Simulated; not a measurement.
# SrMn2As2 (P-3m1): equation of state

An exercise on one series of results from a longer session: the logs are not shown, and one member is left open.

Computed with an electronic-structure code (DFT r²SCAN, scalar-relativistic, plane waves, PAW, unless a step's input says otherwise).

### The system as given

It takes space group P-3m1 (No. 164, trigonal). The conventional cell has a = 4.293 Å, b = 4.293 Å, c = 7.278 Å, α = 90.00°, β = 90.00°, γ = 120.00°. Sr (site symmetry -3m) has 6 As at 3.17 Å as nearest neighbours. Mn (site symmetry 3m) is surrounded by 4 As at 2.52 to 2.61 Å. As (site symmetry 3m) has 4 Mn at 2.52 to 2.61 Å and 3 Sr at 3.17 Å as nearest neighbours.

Structure file:

```xyz
5
Lattice="4.2930 0.0000 0.0000 -2.1465 3.7179 0.0000 0.0000 0.0000 7.2779" Properties=species:S:1:pos:R:3 pbc="T T T"
Sr    0.0000    0.0000    0.0000
Mn    2.1465    1.2393    2.7888
Mn    0.0000    2.4786    4.4890
As    2.1465    1.2393    5.3055
As    0.0000    2.4786    1.9724
```

An earlier run at r²SCAN left this cell at 23.232 Å³/atom and -0.01 GPa (10×10×6 mesh). The large moments point both ways and cancel.

Volume factors to run: 0.980, 1.020, 0.960, 1.040.

Set-up of the first run:

File input.yaml:

```yaml
crystal:
  lattice:
    - [4.2642020074, 0.0, 0.0]
    - [-2.1321010037, 3.6929072653, 0.0]
    - [0.0, 0.0, 7.2290318261]
  atoms:
    - { symbol: Sr, position: [0.0, 0.0, 9.0e-10] }
    - { symbol: Mn, position: [0.6666666667, 0.3333333333, 0.3831943267], spin: 4.48 }
    - { symbol: Mn, position: [0.3333333333, 0.6666666667, 0.6168056737], spin: -4.48 }
    - { symbol: As, position: [0.6666666667, 0.3333333333, 0.7289904708] }
    - { symbol: As, position: [0.3333333333, 0.6666666667, 0.2710095279] }
basis:
  ecutwfc: 500
  ecutrho_ratio: 4
kpoints:
  mp_grid: { grid: [10, 10, 6] }
hamiltonian:
  xc: r2scan
scf:
  occupations: { method: gaussian, width: 0.05 }
output:
  forces: true
  stress: true
  eigenvalues: true
  populations: true
magnetization:
  spin_polarized: true
relax:
  f_tol: 0.01
  max_steps: 40
  cell: { stress_tol: 0.1, fix: [volume] }
```

Started as:

```bash
> dft run input.yaml --threads 4 --pin off --max-ram 10240MiB --backend cpu --events-out ev --progress --plain --runs-dir out
```

Steps of the session up to this table: At 0.980 of the relaxed volume; At 1.020 of the relaxed volume; At 0.960 of the relaxed volume; At 1.040 of the relaxed volume.

One table of the session follows, with a row left open; its other results are not shown here.

It belongs to the step «Energy and pressure against volume». 

| volume (Å³/atom) | energy (meV/atom) | pressure (GPa) | gap (eV) | moment of atom 2 (μB) |
| --- | --- | --- | --- | --- |
| 22.303 | 6.85 | 2.45 | 0.30 | 4.01 |
| 22.768 | ? | ? | ? | ? |
| 23.232 | 0.00 | -0.01 | 0.41 | 4.07 |
| 23.697 | 1.61 | -1.07 | 0.46 | 4.10 |
| 24.161 | 6.14 | -2.03 | 0.51 | 4.13 |

Estimate the missing values for volume (Å³/atom) = 22.768.

Worked estimate for «energy (meV/atom)». A straight line through the neighbours (22.303, 6.85) and (23.232, 0.00) gives 6.85 + (0.00 − 6.85) × (22.768 − 22.303) / (23.232 − 22.303) = 3.42; a parabola fitted to 3 rows on both sides gives 1.74.

As computed: energy (meV/atom): 1.64; pressure (GPa): 1.16; gap (eV): 0.36; moment of atom 2 (μB): 4.04. In «energy (meV/atom)» the line misses by +1.78 and the parabola by +0.10.

To keep in mind: Warnings in the runs' records: stability check not made.

Timing: 5 of the runs behind this (inputs of 5 atoms) needed 2.4 to 3.7 min of wall time each (median 2.7 min), on 4 threads of Intel Xeon at 2.7 GHz. The hosts were shared with other jobs. The program was a development build.
